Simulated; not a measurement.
# RbAu under changes of volume

One of the cells (34.410 Å³/atom); the others are scaled copies at fixed shape and fractional positions:

```
Au Rb
1.0
     4.09800    0.00000    0.00000
     0.00000    4.09800    0.00000
     0.00000    0.00000    4.09800
Au Rb
1 1
Direct
  0.00000 0.00000 0.00000
  0.50000 0.50000 0.50000
```

| Quantity | Value |
| --- | --- |
| Program | unnamed code |
| Functional | r2SCAN |
| Potentials or basis | all-electron LAPW, scalar-relativistic |
| Cutoff | 131 eV (chosen from the basis error) |
| Basis error allowed | 0.001 eV/atom |
| k mesh | 7 × 7 × 7 |
| Occupations | fermi-dirac, width 0.05 eV |
| Spin | no spin polarisation |

| volume (Å³/atom) | energy over the lowest point (meV/atom) | pressure (GPa) | gap on the mesh (eV) |
| --- | --- | --- | --- |
| 32.345 | ? | ? | ? |
| 33.034 | 2.74 | 0.7 | 1.34 |
| 33.722 | 0.61 | 0.3 | 1.35 |
| 34.410 | 0.00 | 0.0 | 1.37 |
| 35.098 | 0.76 | -0.3 | 1.38 |
| 35.786 | 2.73 | -0.6 | 1.40 |
| 36.475 | 5.77 | -0.8 | 1.41 |

**Question.** What does the run at 32.345 Å³/atom give?

**Answer.** Energy over the lowest point 6.61 meV/atom; pressure 1.1 GPa; gap on the mesh 1.32 eV.

Worked out: A Birch-Murnaghan fit of order 3 (a polynomial in V^(-2/3)) to the other rows has its minimum at 34.36 Å³/atom with B0 = V·E''(V) = 15.9 GPa and B' = 4.9. It gives 6.61 meV/atom at 32.345 Å³/atom, against the run's 6.61, and -dE/dV = 1.1 GPa, against 1.1. A straight line through the other rows of the gap, of slope 0.735 eV per unit of ln V, extrapolates to 1.32 eV, against the run's 1.32.

Energies are extrapolated to zero smearing.

Caveats: spin-orbit coupling is left out, which moves the levels of the heavy elements; an odd mesh through Γ misses points on the zone boundary, where band edges often lie.

Timing: 7 timed runs behind this (r2SCAN single point; inputs of 2 atoms) took 8.5 to 14 s of wall time each (median 10 s), on one thread of Intel Xeon at 2.7 GHz. Launch command: `dft run input.yaml --threads 1 --pin off --max-ram 3072MiB --backend cpu --events-out ev --progress --plain --runs-dir out`. The hosts were shared with other jobs. The program was a development build.
